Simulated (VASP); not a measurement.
## TlCu2S2 (Thalcusite) in VASP: the effect of functional

TlCu2S2 (Thalcusite):

```
Tl Cu S
1.0
    -1.88855    1.88855    6.68955
     1.88855   -1.88855    6.68955
     1.88855    1.88855   -6.68955
Tl Cu S
1 2 2
Direct
  0.00000 0.00000 0.00000
  0.25000 0.75000 0.50000
  0.75000 0.25000 0.50000
  0.64000 0.64000 0.00000
  0.36000 0.36000 0.00000
```

Alike in all runs:

```yaml
Program: VASP 6.6.1
Task: band structure
Cutoff: 520 eV
k_mesh: 7 × 7 × 7
Occupations: fermi-dirac, width 0.05 eV
Spin: no spin polarisation
```

| functional | potentials or basis | pressure (GPa) | largest force (eV/Å) |
| --- | --- | --- | --- |
| LDA | VASP PAW LDA potentials, release 64 (Tl_d, Cu, S) | -7.3 | 1.12 |
| PBEsol | VASP PAW PBE potentials, release 64 (Tl_d, Cu, S) | -4.8 | 0.93 |
| RPBE | VASP PAW PBE potentials, release 64 (Tl_d, Cu, S) | 2.4 | 0.62 |
| revPBE | VASP PAW PBE potentials, release 64 (Tl_d, Cu, S) | 1.7 | 0.65 |
| BLYP | VASP PAW PBE potentials, release 64 (Tl_d, Cu, S) | 4.9 | 0.49 |
| AM05 | VASP PAW PBE potentials, release 64 (Tl_d, Cu, S) | ? | ? |
| PW91 | VASP PAW PBE potentials, release 64 (Tl_d, Cu, S) | 0.0 | 0.70 |
| r2SCAN | VASP PAW PBE potentials, release 64 (Tl_d, Cu, S) | -2.2 | 0.97 |

Question: What does the run with functional AM05 give?

Answer: Pressure -4.1 GPa; largest force 1.00 eV/Å.

Caveats: the run has no spin polarisation; the PAW data sets were made with another functional, which shifts forces and pressure a little (some runs); forces of over 1 eV/Å show positions far from the minimum, so gaps and moduli don't describe the material at rest (some runs).

Runs at the PBE level aren't shown here.

Run times: 8 timed runs behind this (inputs of 5 atoms) took 12 to 45 min of wall time each (median 14 min), on one MPI rank of Intel Xeon 6975P-C (Granite Rapids). For example: LDA band structure, 12 min; PBEsol band structure, 12 min; RPBE band structure, 13 min; BLYP band structure, 14 min; AM05 band structure, 14 min; r2SCAN band structure, 45 min. Launch command: `mpirun -np 1 vasp_std > vasp.out`. The times give a sense of scale, and aren't a controlled comparison. The hosts were shared, so the times are rough.
